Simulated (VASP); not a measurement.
# Y: how does this run end? (density of states at the Fermi level)

Y, P6_3/mmc (no. 194), 2 atoms in the cell. PBEsol, density of states on a second, denser mesh; PAW potentials Y_sv (PBE set).

INCAR:
```
SYSTEM = Y
ALGO = Normal ; EDIFF = 1E-6
ENCUT = 400 ; GGA = PS
ISMEAR = -5 ; KPAR = 2
KPOINTS_OPT_MODE = 0 ; KSPACING_OPT = 0.14
LASPH = .True. ; LCHARG = .False.
LMAXMIX = 4 ; LREAL = .False.
LWAVE = .False. ; NBANDS = 20
NEDOS = 3001 ; NELM = 120
PREC = Accurate ; SIGMA = 0.05
```

KPOINTS:
```
Automatic mesh
0
Gamma
  8 8 4
  0 0 0
```

POSCAR:
```
Y
1.0
    3.6474000000      0.0000000000      0.0000000000
   -1.8237000000      3.1587410578      0.0000000000
    0.0000000000      0.0000000000      5.7306000000
Y
2
Direct
    0.6666666667      0.3333333333      0.7500000000
    0.3333333333      0.6666666667      0.2500000000
```

Commands:
```
cat potpaw_PBE.64/Y_sv/POTCAR > POTCAR
mpirun -np 2 vasp_std > vasp.out
```

## Answer

The run ends normally, but its results are wrong: Fermi level on the dense mesh 12.353 in place of 2.864 eV; states at the Fermi level 0.3664 in place of 2.103 states/eV/atom.

Cause: no diagonalisation on the second mesh. KPOINTS_OPT_MODE = 0 doesn't diagonalise at the extra k points, so their levels aren't eigenvalues.

Changes that mend it:
```
- KPOINTS_OPT_MODE = 0
+ KPOINTS_OPT_MODE = 1
```

The working inputs serve as the yardstick here. Their own meshes and cutoffs needn't be converged.

Time and hardware: 3 timed runs behind this (inputs of 2 atoms) took 7.6 s to 23 min of wall time each, on 2 MPI ranks of Intel Xeon 6975P-C (Granite Rapids). For example: PBEsol relaxation, 23 min. The hosts were shared, so the times are rough.
